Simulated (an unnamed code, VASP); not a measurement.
## Two plane-wave programs on LiHF2

```
Li H F
1.0
     3.35656    0.00000    0.00000
     0.00000    3.35656    0.00000
     0.00000    0.00000    4.11808
Li H F
1 1 2
Cartesian
  1.6783 1.6783 2.0590
  0.0000 0.0000 0.0000
  0.0000 0.0000 0.9397
  0.0000 0.0000 3.1784
```

Alike in both runs: task single point; functional PBE; k mesh 6 × 6 × 4; occupations gaussian, width 0.1 eV; no spin polarisation.

|  | VASP | unnamed code |
| --- | --- | --- |
| version | VASP 6.6.1 | unnamed code |
| potentials or method | VASP PAW PBE potentials, release 64 (Li_sv, H, F) | scalar-relativistic, plane waves, PAW |
| plane-wave cutoff (eV) | 520 | 420 |
| valence electrons in the cell | 18 | 18 |

```csv
,VASP,unnamed code,unnamed code less VASP
gap on the k mesh at the Fermi level (eV),4.12,4.10,-0.015
least direct gap on the mesh (eV),4.16,4.14,-0.017
rms of the force components (eV/Å),4.657,4.527,-0.1299
```

Atom by atom the forces differ by 0.130 eV/Å (rms over components).

Caveats: forces of over 1 eV/Å show positions far from the minimum, so gaps and moduli don't describe the material at rest. A k mesh can miss the band edges.

Cost of the runs:

|  | VASP | unnamed code |
| --- | --- | --- |
| wall time | not given | 2.6 s |
| run on | 1 core | 1 thread |
| processor | Intel Xeon Platinum 8375C (Ice Lake) | not recorded |
| launch command | `mpirun -np 1 vasp_std > vasp.out` | `dft run input.yaml --threads 1 --pin off --max-ram 1331MiB --backend cpu --events-out ev --progress --plain --runs-dir out` |

Each time is that of a single run on a host shared with other jobs, which can slow it. A time includes anything else that the run computed. The unnamed code was a development build.
